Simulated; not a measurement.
TaRu: the effect of functional

TaRu:

```
Ta Ru
1.0
     3.05300    0.00000    0.00000
     0.00000    3.05300    0.00000
     0.00000    0.00000    3.38900
Ta Ru
1 1
Direct
  0.50000 0.50000 0.50000
  0.00000 0.00000 0.00000
```

Alike in all runs:

| Quantity | Value |
| --- | --- |
| Program | unnamed code |
| Task | projected density of states |
| Potentials or basis | built-in PAW |
| k mesh | 5 × 5 × 5 |
| Occupations | fermi-dirac, width 0.05 eV |
| Spin | no spin polarisation |

```csv
functional,cutoff,pressure (GPa)
LDA,420 eV (not typed: the program's choice for these potentials),?
PBEsol,420 eV (not typed: the program's choice for these potentials),-5.1
r2SCAN,500 eV (not typed: the program's choice for these potentials),-1.2
HSE06,420 eV (not typed: the program's choice for these potentials),-3.3
PBE0,420 eV (not typed: the program's choice for these potentials),-3.1
r2SCAN0,500 eV (not typed: the program's choice for these potentials),-5.6
```

What does the run with functional LDA give?

Pressure -10.6 GPa.

Caveats: all runs use coarse meshes; the PAW data sets come from PBE, with cores solved anew for the run's functional, which leaves a small shift of forces and pressure; the density of states is complete only up to the lowest level of the last band computed; the thresholds are loose for stress (some runs).

Run times: 6 timed runs behind this (inputs of 2 atoms) took 1.2 to 22 s of wall time each (median 7.7 s), on 2 threads of Arm Neoverse V2. Launch command: `dft run input.yaml --threads 2 --pin off --max-ram 5632MiB --backend cpu --events-out ev --progress --plain --runs-dir out`. The hosts were shared, and the program was a development build.
